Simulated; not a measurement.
# Mg: energy less free atoms and pressure against volume scale

Periodic Kohn-Sham DFT of a crystal at fixed atoms, scaled to volume_scale times the given cell; pressure positive in compression, energy less spherical unpolarised free atoms, largest_vzz the field gradient of largest size among the nuclei. The results are calculated, by an electronic-structure code.

The cell before it is scaled or strained (space group Fm-3m, No. 225):
```
CELL_PARAMETERS angstrom
0.00000 2.24430 2.24430
2.24430 0.00000 2.24430
2.24430 2.24430 0.00000
ATOMIC_POSITIONS crystal
Mg 0.00000 0.00000 0.00000
```

Settings of every row: method all-electron LAPW; functional PBE; relativity scalar; k mesh 16x16x16; filling fermi-dirac; smearing width 0.03 eV; basis error target 1 meV/atom; nucleus gaussian.

Atom start moment: 0 on all atoms.

Limits: the cell comes from a prototype or a list of computed structures and needn't be the stable phase.

| row | volume scale | V (Å³/atom) | energy less free atoms (eV/atom) | pressure (GPa) |
| --- | --- | --- | --- | --- |
| 1 | 0.94 | 21.252 | -1.465 | 3.506 |
| 2 | 0.9405 | 21.263 | -1.4652 | 3.48 |
| 3 | 0.96 | 21.704 | ? | ? |
| 4 | 0.98 | 22.156 | -1.4793 | 1.635 |
| 5 | 0.99 | 22.382 | -1.4813 | 1.221 |
| 6 | 1 | 22.607 | -1.4827 | 0.826 |
| 7 | 1.01 | 22.835 | -1.4836 | 0.45 |
| 8 | 1.02 | 23.061 | -1.484 | 0.091 |
| 9 | 1.04 | 23.513 | -1.4833 | -0.577 |
| 10 | 1.06 | 23.965 | -1.4808 | -1.183 |

Question: what energy less free atoms and pressure should row 3 give?

Worked fit of energy less free atoms. Take u = (V_r/V)^(2/3) − 1 with V_r = 22.607 Å³ an atom, which is twice the finite (Eulerian) strain; such expansions in the strain, on which the Birch-Murnaghan equation of state is built, carry the rest volume and the bulk modulus. The shown rows have u = 0.04207, 0.04171, 0.01352, 0.00669, 0, -0.00667, -0.01317, -0.02586, -0.03814. Least squares give energy less free atoms = −1.48272 + 0.1742 × u + 5.881 × u² eV/atom; a straight line predicts inner rows, each left out in turn, worse (root mean square 0.0041 against 2.2e-05 eV/atom). All shown rows lie on it to the printed digit. Its lowest point lies at u = -0.0148, or V = 23.12 Å³ an atom, and the curvature there gives the bulk modulus at fixed shape and fractions, B = (4/9)(1 + u)² E″(u)/V = 35.2 GPa. The withheld row has u = 0.02755, so the fit gives −1.48272 + 0.1742 × (0.02755) + 5.881 × (0.02755)² = -1.4735 eV/atom.

The calculation gave -1.4735 eV/atom. The fit meets it to the printed digit.

Worked fit of pressure. Take u = (V_r/V)^(2/3) − 1 with V_r = 22.607 Å³ an atom, which is twice the finite (Eulerian) strain; such expansions in the strain, on which the Birch-Murnaghan equation of state is built, carry the rest volume and the bulk modulus. The shown rows have u = 0.04207, 0.04171, 0.01352, 0.00669, 0, -0.00667, -0.01317, -0.02586, -0.03814. Least squares give pressure = 0.8282 + 57.897 × u + 136.29 × u² GPa; a straight line predicts inner rows, each left out in turn, worse (root mean square 0.095 against 0.0017 GPa). The rows lie off it by 0.001, 0.000, -0.001, -0.001, -0.002, 0.002, 0.002, 0.001, -0.001. The pressure vanishes at u = -0.0148, or V = 23.12 Å³ an atom, and there the bulk modulus at fixed shape and fractions is B = −V dP/dV = (2/3)(1 + u) dP/du = 35.4 GPa. The withheld row has u = 0.02755, so the fit gives 0.8282 + 57.897 × (0.02755) + 136.29 × (0.02755)² = 2.527 GPa.

The calculation gave 2.526 GPa. The fit lies 0.001 GPa (0.021 % of the column's range) above it, one unit of the last digit.

Cost: 10 timed runs behind this took 2.8 to 4.2 s of wall time each (median 3.2 s), on one thread of Arm Neoverse V2. Launch command: `dft run input.yaml --threads 1 --pin off --max-ram 3072MiB --backend cpu --events-out ev --progress --plain --runs-dir out`. The hosts were shared, so the times are rough. The program was a development build.
